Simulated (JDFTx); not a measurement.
# BiO (R3m) in JDFTx: equation of state

Aim: energy against volume of BiO in PBEsol, for its equilibrium volume and stiffness.

Program: JDFTx 1.7.0 (patched build). These are calculated values, not measurements. Logs are shortened: lines on timing, memory, paths and dates and some standing lists are left out, and cuts for length are marked. The log counts tension as positive stress, the text compression.

### Step 1. The structure

Symmetry: R3m, No. 160, trigonal system. Conventional cell: a = 4.000 Å, b = 4.000 Å, c = 9.367 Å, α = 90.00°, β = 90.00°, γ = 120.00°. Around Bi (site symmetry 3m) lie 4 O at 2.41 to 2.44 Å. O (site symmetry 3m) is surrounded by 4 Bi at 2.41 to 2.44 Å.

The cell comes from a database or a generator and needn't be the stable form of this composition.

### Step 2. Equation of state, PBEsol, 20.33 Å³/atom (volume scaled by 0.94)

The input, BiO.in:

```
lattice \
    3.7021111094    -3.7021111094     0.0000000000 \
    2.1374148455     2.1374148455    -4.2748296911 \
    5.7798970670     5.7798970670     5.7798970670
coords-type Lattice
ion Bi     0.0072720000     0.0072720000     0.0072720000 1
ion O      0.2677280000     0.2677280000     0.2677280000 1

ion-species pseudo/Bi.upf
ion-species pseudo/O.upf
elec-cutoff 42 336
elec-ex-corr gga-PBEsol
kpoint-folding 8 8 8
elec-smearing Fermi 0.0018374661
elec-n-bands 17
electronic-SCF nIterations 100 energyDiffThreshold 1e-09
electronic-minimize nIterations 30 energyDiffThreshold 1e-7
forces-output-coords Cartesian

dump-name run.$VAR
dump End Ecomponents EigStats BandEigs Kpoints Forces Stress ElecDensity Dtot KEdensity
```

Potentials or basis: PseudoDojo-SR-PBEsol-0.4.1-standard with smoothed tails.

On the command line:

```
jdftx -c 1 -i BiO.in -o BiO.out
```

Standard output:

```text
*************** JDFTx 1.7.0 (patched build) ***************

Input parsed successfully to the following command list (including defaults):
[... the input with its defaults ...]

---------- Setting up symmetries ----------

Found 12 point-group symmetries of the bravais lattice
Found 6 space-group symmetries with basis
Applied RMS atom displacement 0 bohrs to make symmetries exact.

---------- Initializing the Grid ----------
R =
[      3.70211     -3.70211            0  ]
[      2.13741      2.13741     -4.27483  ]
[       5.7799       5.7799       5.7799  ]
unit cell volume = 274.416
G =
[   0.848595   0.489937   0.362359  ]
[  -0.848595   0.489937   0.362359  ]
[ -1.51268e-17  -0.979873   0.362359  ]
Minimum fftbox size, Smin = [  60  60  60  ]
Chosen fftbox size, S = [  60  60  60  ]

---------- Initializing tighter grid for wavefunction operations ----------
R =
[      3.70211     -3.70211            0  ]
[      2.13741      2.13741     -4.27483  ]
[       5.7799       5.7799       5.7799  ]
unit cell volume = 274.416
G =
[   0.848595   0.489937   0.362359  ]
[  -0.848595   0.489937   0.362359  ]
[ -1.51268e-17  -0.979873   0.362359  ]
Minimum fftbox size, Smin = [  44  44  44  ]
Chosen fftbox size, S = [  48  48  48  ]

---------- Exchange Correlation functional ----------
Initalized PBEsol GGA exchange.
Initalized PBEsol GGA correlation.

---------- Setting up pseudopotentials ----------
Width of ionic core gaussian charges (only for fluid interactions / plotting) set to 0

Reading pseudopotential file 'pseudo/Bi.upf':
  'Bi' pseudopotential, 'PBESOL' functional
  Generated using ONCVPSP code by D. R. Hamann
  15 valence electrons, 3 orbitals, 6 projectors, 1001 radial grid points, with lMax = 2
    5D    l: 2   occupation: 10.0   eigenvalue: -0.994461
    6S    l: 0   occupation:  2.0   eigenvalue: -0.534159
    6P    l: 1   occupation:  3.0   eigenvalue: -0.168956
  Core radius for overlap checks: 2.37 bohrs.

Reading pseudopotential file 'pseudo/O.upf':
  'O' pseudopotential, 'PBESOL' functional
  Generated using ONCVPSP code by D. R. Hamann
  6 valence electrons, 2 orbitals, 5 projectors, 936 radial grid points, with lMax = 2
    2S    l: 0   occupation:  2.0   eigenvalue: -0.874950
    2P    l: 1   occupation:  4.0   eigenvalue: -0.329796
  Core radius for overlap checks: 1.39 bohrs.

Initialized 2 species with 2 total atoms.

Folded 1 k-points by 8x8x8 to 512 k-points.

---------- Setting up k-points, bands, fillings ----------
Adding inversion symmetry to k-mesh for non-inversion-symmetric unit cell.
Reduced to 65 k-points under symmetry.
Computing the number of bands and number of electrons
Calculating initial fillings.
nElectrons:  21.000000   nBands: 17   nStates: 65

----- Setting up reduced wavefunction bases (one per k-point) -----
average nbasis = 3567.955 , ideal nbasis = 3567.612

---------- Setting up ewald sum ----------
Optimum gaussian width for ewald sums = 2.337009 bohr.
Real space sum over 1331 unit cells with max indices [  5  5  5  ]
Reciprocal space sum over 2197 terms with max indices [  6  6  6  ]

---------- Allocating electronic variables ----------
Initializing wave functions:  linear combination of atomic orbitals
Note: number of bands (17) exceeds available atomic orbitals (13)
Bi pseudo-atom occupations:   s ( 2 )  p ( 3 )  d ( 10 )
O pseudo-atom occupations:   s ( 2 )  p ( 4 )
	FillingsUpdate:  mu: +0.586778755  nElectrons: 21.000000
LCAOMinimize: Iter:   0  F: -87.0270670039579528  |grad|_K:  8.069e-03  alpha:  1.000e+00
	FillingsUpdate:  mu: +0.471142131  nElectrons: 21.000000
LCAOMinimize: Iter:   1  F: -87.2205396028101916  |grad|_K:  3.734e-03  alpha:  1.798e-01  linmin: -3.589e-01  cgtest:  8.151e-01
LCAOMinimize: Encountered beta<0, resetting CG.
[... 14 lines of inner loops ...]
LCAOMinimize: Iter:   6  F: -87.2548817726166988  |grad|_K:  1.322e-07  alpha:  7.935e-01  linmin:  6.104e-04  cgtest:  6.670e-03
	FillingsUpdate:  mu: +0.420693986  nElectrons: 21.000000
LCAOMinimize: Iter:   7  F: -87.2548817727530803  |grad|_K:  1.568e-08  alpha:  8.313e-01  linmin: -1.886e-02  cgtest:  6.008e-02
LCAOMinimize: Converged (|Delta F|<1.000000e-06 for 2 iters).

-------- Electronic minimization -----------
Will mix electronic density at each iteration.
	FillingsUpdate:  mu: +0.420693986  nElectrons: 21.000000
	FillingsUpdate:  mu: +0.406232314  nElectrons: 21.000000
SCF: Cycle:  0   F: -87.297196239048134   dF: -4.231e-02   |Residual|: 9.792e-02   |deigs|: 1.413e-01
	FillingsUpdate:  mu: +0.396548271  nElectrons: 21.000000
SCF: Cycle:  1   F: -87.302522233171146   dF: -5.326e-03   |Residual|: 3.849e-02   |deigs|: 1.399e-02
	FillingsUpdate:  mu: +0.400654594  nElectrons: 21.000000
SCF: Cycle:  2   F: -87.305659109873616   dF: -3.137e-03   |Residual|: 1.627e-02   |deigs|: 5.305e-03
	FillingsUpdate:  mu: +0.400484535  nElectrons: 21.000000
SCF: Cycle:  3   F: -87.305699965559185   dF: -4.086e-05   |Residual|: 1.649e-03   |deigs|: 4.830e-04
	FillingsUpdate:  mu: +0.400599800  nElectrons: 21.000000
SCF: Cycle:  4   F: -87.305700567703468   dF: -6.021e-07   |Residual|: 6.547e-04   |deigs|: 2.634e-04
	FillingsUpdate:  mu: +0.400696820  nElectrons: 21.000000
SCF: Cycle:  5   F: -87.305700742384815   dF: -1.747e-07   |Residual|: 1.729e-04   |deigs|: 1.433e-04
	FillingsUpdate:  mu: +0.400711771  nElectrons: 21.000000
SCF: Cycle:  6   F: -87.305700763733853   dF: -2.135e-08   |Residual|: 6.462e-05   |deigs|: 7.243e-05
	FillingsUpdate:  mu: +0.400715871  nElectrons: 21.000000
SCF: Cycle:  7   F: -87.305700771404403   dF: -7.671e-09   |Residual|: 2.310e-05   |deigs|: 1.397e-04
	FillingsUpdate:  mu: +0.400718055  nElectrons: 21.000000
SCF: Cycle:  8   F: -87.305700772508189   dF: -1.104e-09   |Residual|: 4.954e-06   |deigs|: 5.815e-05
	FillingsUpdate:  mu: +0.400717721  nElectrons: 21.000000
SCF: Cycle:  9   F: -87.305700772854479   dF: -3.463e-10   |Residual|: 1.483e-06   |deigs|: 6.575e-05
	FillingsUpdate:  mu: +0.400717688  nElectrons: 21.000000
SCF: Cycle: 10   F: -87.305700772907201   dF: -5.272e-11   |Residual|: 2.347e-07   |deigs|: 2.561e-05
SCF: Converged (|Delta E|<1.000000e-09 for 2 iters).

Setting wave functions to eigenvectors of Hamiltonian

# Stress tensor in Cartesian coordinates [Eh/a0^3]:
[ -0.000101168            0            0  ]
[            0 -0.000101168            0  ]
[            0            0 -8.21183e-05  ]

# Ionic positions in lattice coordinates:
ion Bi   0.007272000000000   0.007272000000000   0.007272000000000 1
ion O   0.267728000000000   0.267728000000000   0.267728000000000 1

# Forces in Cartesian coordinates:
force Bi  -0.000000000000000   0.000000000000000   0.000130118368824 1
force O   0.000000000000000  -0.000000000000000  -0.000131204702191 1

# Energy components:
   Eewald =      -65.0281551428758746
       EH =       21.1864235429729568
     Eloc =      -61.2923826369407578
      Enl =      -17.7531303691372209
      Exc =      -25.5612939012417009
 Exc_core =       11.0639004190872807
       KE =       50.0793352224010349
-------------------------------------
     Etot =      -87.3053028657342907
       TS =        0.0003979071729124
-------------------------------------
        F =      -87.3057007729072012

IonicMinimize: Iter:   0  F: -87.305700772907201  |grad|_K:  7.544e-05
IonicMinimize: Converged (|grad|_K<1.000000e-04).

#--- Lowdin population analysis ---
# oxidation-state Bi +0.854
# oxidation-state O -0.753

Dumping 'run.eigStats' ...
	eMin: -0.479789 at state 20 ( [ +0.000000 +0.500000 +0.500000 ] spin 0 )
	HOMO: +0.398815 at state 52 ( [ +0.250000 +0.375000 +0.500000 ] spin 0 )
	mu  : +0.400718
	LUMO: +0.401391 at state 57 ( [ +0.250000 +0.500000 -0.250000 ] spin 0 )
	eMax: +0.942483 at state 20 ( [ +0.000000 +0.500000 +0.500000 ] spin 0 )
	HOMO-LUMO gap: +0.002575
	Optical gap  : +0.057414 at state 52 ( [ +0.250000 +0.375000 +0.500000 ] spin 0 )
Done!
```

Run time: 1.7 min. Hardware: 1 thread of Intel Xeon 6975P-C (Granite Rapids), shared host; peak memory 0.23 GiB.

Results:

| Property | Result |
| --- | --- |
| Free energy | -2375.7091 eV |
| Pressure | 2.8 GPa |
| Largest force | 0.007 eV/Å |
| Band gap on the k mesh | none (metal or under the smearing width) |
| Loewdin charges | Bi +0.85; O -0.75 e |

Caveat: spin-orbit coupling is left out, which moves the levels of the heavy elements; an odd number of electrons without spin polarisation forces a metal; a magnetic or distorted state may lie lower.

### Step 3. Equation of state, PBEsol, 20.76 Å³/atom (volume scaled by 0.96)

BiO.in: that of step 2 with these lines changed.

```diff
@@ -1,5 +1,5 @@
 lattice \
-    3.7021111094    -3.7021111094     0.0000000000 \
-    2.1374148455     2.1374148455    -4.2748296911 \
-    5.7798970670     5.7798970670     5.7798970670
+    3.7281831733    -3.7281831733     0.0000000000 \
+    2.1524675588     2.1524675588    -4.3049351175 \
+    5.8206019087     5.8206019087     5.8206019087
 coords-type Lattice
@@ -20,2 +20,2 @@
 dump-name run.$VAR
-dump End Ecomponents EigStats BandEigs Kpoints Forces Stress ElecDensity Dtot KEdensity
+dump End Ecomponents EigStats BandEigs Kpoints Forces Stress
```

Potentials or basis: PseudoDojo-SR-PBEsol-0.4.1-standard with smoothed tails.

On the command line:

```
jdftx -c 1 -i BiO.in -o BiO.out
```

It took 98 s on 1 thread of Intel Xeon 6975P-C (Granite Rapids), shared host; peak memory 0.23 GiB.

Results (log left out):

| Property | Result |
| --- | --- |
| Free energy | -2375.7188 eV |
| Pressure | 0.8 GPa |
| Largest force | 0.017 eV/Å |
| Band gap on the k mesh | none (metal or under the smearing width) |
| Loewdin charges | Bi +0.85; O -0.75 e |

Caveat: spin-orbit coupling is left out, which moves the levels of the heavy elements; an odd number of electrons without spin polarisation forces a metal; a magnetic or distorted state may lie lower.

### Step 4. Equation of state, PBEsol, 21.20 Å³/atom (volume scaled by 0.98)

BiO.in: that of step 3 with these lines changed.

```diff
@@ -1,5 +1,5 @@
 lattice \
-    3.7281831733    -3.7281831733     0.0000000000 \
-    2.1524675588     2.1524675588    -4.3049351175 \
-    5.8206019087     5.8206019087     5.8206019087
+    3.7538955939    -3.7538955939     0.0000000000 \
+    2.1673126317     2.1673126317    -4.3346252634 \
+    5.8607452592     5.8607452592     5.8607452592
 coords-type Lattice
```

On the command line:

```
jdftx -c 1 -i BiO.in -o BiO.out
```

Run time: 100 s. Hardware: 1 thread of Intel Xeon 6975P-C (Granite Rapids), shared host; peak memory 0.23 GiB.

It converged, with:

| Quantity | Value |
| --- | --- |
| Free energy | -2375.7182 eV |
| Pressure | -1.0 GPa |
| Largest force | 0.027 eV/Å |
| Band gap on the k mesh | none (metal or under the smearing width) |
| Loewdin charges | Bi +0.84; O -0.75 e |

Caveat: spin-orbit coupling is left out, which moves the levels of the heavy elements; an odd number of electrons without spin polarisation forces a metal; a magnetic or distorted state may lie lower.

### Step 5. Equation of state, PBEsol, 21.63 Å³/atom

BiO.in: that of step 4 with these lines changed.

```diff
@@ -1,5 +1,5 @@
 lattice \
-    3.7538955939    -3.7538955939     0.0000000000 \
-    2.1673126317     2.1673126317    -4.3346252634 \
-    5.8607452592     5.8607452592     5.8607452592
+    3.7792605227    -3.7792605227     0.0000000000 \
+    2.1819570802     2.1819570802    -4.3639141604 \
+    5.9003460906     5.9003460906     5.9003460906
 coords-type Lattice
```

On the command line:

```
jdftx -c 1 -i BiO.in -o BiO.out
```

It took 1.7 min on 1 thread of Intel Xeon 6975P-C (Granite Rapids), shared host; peak memory 0.24 GiB.

Results (log left out):

```yaml
Free_energy: -2375.7085 eV
Pressure: -2.6 GPa
Largest_force: 0.035 eV/Å
Band_gap_on_the_k_mesh: none (metal or under the smearing width)
Loewdin_charges: Bi +0.84; O -0.74 e
```

Caveat: spin-orbit coupling is left out, which moves the levels of the heavy elements; an odd number of electrons without spin polarisation forces a metal; a magnetic or distorted state may lie lower.

### Step 6. Equation of state, PBEsol, 22.06 Å³/atom (volume scaled by 1.02)

BiO.in: that of step 5 with these lines changed.

```diff
@@ -1,5 +1,5 @@
 lattice \
-    3.7792605227    -3.7792605227     0.0000000000 \
-    2.1819570802     2.1819570802    -4.3639141604 \
-    5.9003460906     5.9003460906     5.9003460906
+    3.8042894675    -3.8042894675     0.0000000000 \
+    2.1964075483     2.1964075483    -4.3928150964 \
+    5.9394223690     5.9394223690     5.9394223690
 coords-type Lattice
```

Potentials or basis: PseudoDojo-SR-PBEsol-0.4.1-standard with smoothed tails.

On the command line:

```
jdftx -c 1 -i BiO.in -o BiO.out
```

Run time: 1.7 min. Hardware: 1 thread of Intel Xeon 6975P-C (Granite Rapids), shared host; peak memory 0.24 GiB.

The run converged. Its results:

* Free energy: -2375.6905 eV
* Pressure: -4.0 GPa
* Largest force: 0.043 eV/Å
* Band gap on the k mesh: none (metal or under the smearing width)
* Loewdin charges: Bi +0.84; O -0.74 e

Caveat: spin-orbit coupling is left out, which moves the levels of the heavy elements; an odd number of electrons without spin polarisation forces a metal; a magnetic or distorted state may lie lower.

### Step 7. Equation of state, PBEsol, 22.50 Å³/atom (volume scaled by 1.04)

BiO.in: that of step 6 with these lines changed.

```diff
@@ -1,5 +1,5 @@
 lattice \
-    3.8042894675    -3.8042894675     0.0000000000 \
-    2.1964075483     2.1964075483    -4.3928150964 \
-    5.9394223690     5.9394223690     5.9394223690
+    3.8289933381    -3.8289933381     0.0000000000 \
+    2.2106703344     2.2106703344    -4.4213406691 \
+    5.9779911276     5.9779911276     5.9779911276
 coords-type Lattice
```

On the command line:

```
jdftx -c 1 -i BiO.in -o BiO.out
```

Wall time 1.7 min (1 thread of Intel Xeon 6975P-C (Granite Rapids), shared host); peak memory 0.25 GiB.

It converged, with:

* Free energy: -2375.6653 eV
* Pressure: -5.3 GPa
* Largest force: 0.051 eV/Å
* Band gap on the k mesh: none (metal or under the smearing width)
* Loewdin charges: Bi +0.83; O -0.74 e

Caveat: spin-orbit coupling is left out, which moves the levels of the heavy elements; an odd number of electrons without spin polarisation forces a metal; a magnetic or distorted state may lie lower.

### Step 8. Equation of state, PBEsol, 22.93 Å³/atom (volume scaled by 1.06)

BiO.in: that of step 7 with these lines changed.

```diff
@@ -1,5 +1,5 @@
 lattice \
-    3.8289933381    -3.8289933381     0.0000000000 \
-    2.2106703344     2.2106703344    -4.4213406691 \
-    5.9779911276     5.9779911276     5.9779911276
+    3.8533824883    -3.8533824883     0.0000000000 \
+    2.2247514170     2.2247514170    -4.4495028338 \
+    6.0160685307     6.0160685307     6.0160685307
 coords-type Lattice
```

On the command line:

```
jdftx -c 1 -i BiO.in -o BiO.out
```

Run time: 1.7 min. Hardware: 1 thread of Intel Xeon 6975P-C (Granite Rapids), shared host; peak memory 0.25 GiB.

It converged, with:

- Free energy: -2375.6336 eV
- Pressure: -6.4 GPa
- Largest force: 0.058 eV/Å
- Band gap on the k mesh: none (metal or under the smearing width)
- Loewdin charges: Bi +0.83; O -0.74 e

Caveat: spin-orbit coupling is left out, which moves the levels of the heavy elements; an odd number of electrons without spin polarisation forces a metal; a magnetic or distorted state may lie lower.

### Step 9. Equation of state, PBEsol

Potentials or basis: PseudoDojo-SR-PBEsol-0.4.1-standard with smoothed tails.

No new run: the results of the series are fitted here.

What came out:

- Equilibrium volume: 20.95 Å³/atom
- Bulk modulus at fixed shape and positions: 87 GPa
- Pressure derivative of the bulk modulus: 4.5

Energy against volume, from the lowest point:
```
volume (Å³/atom)  energy (meV/atom)
          20.332               4.82
          20.765               0.00
          21.197               0.30
          21.630               5.17
          22.063              14.12
          22.495              26.72
          22.928              42.57
```

Caveat: the cell was scaled at fixed shape and fractional positions, which overstates the stiffness of a crystal with free parameters, most of all of layers and chains; spin-orbit coupling is left out, which moves the levels of the heavy elements.
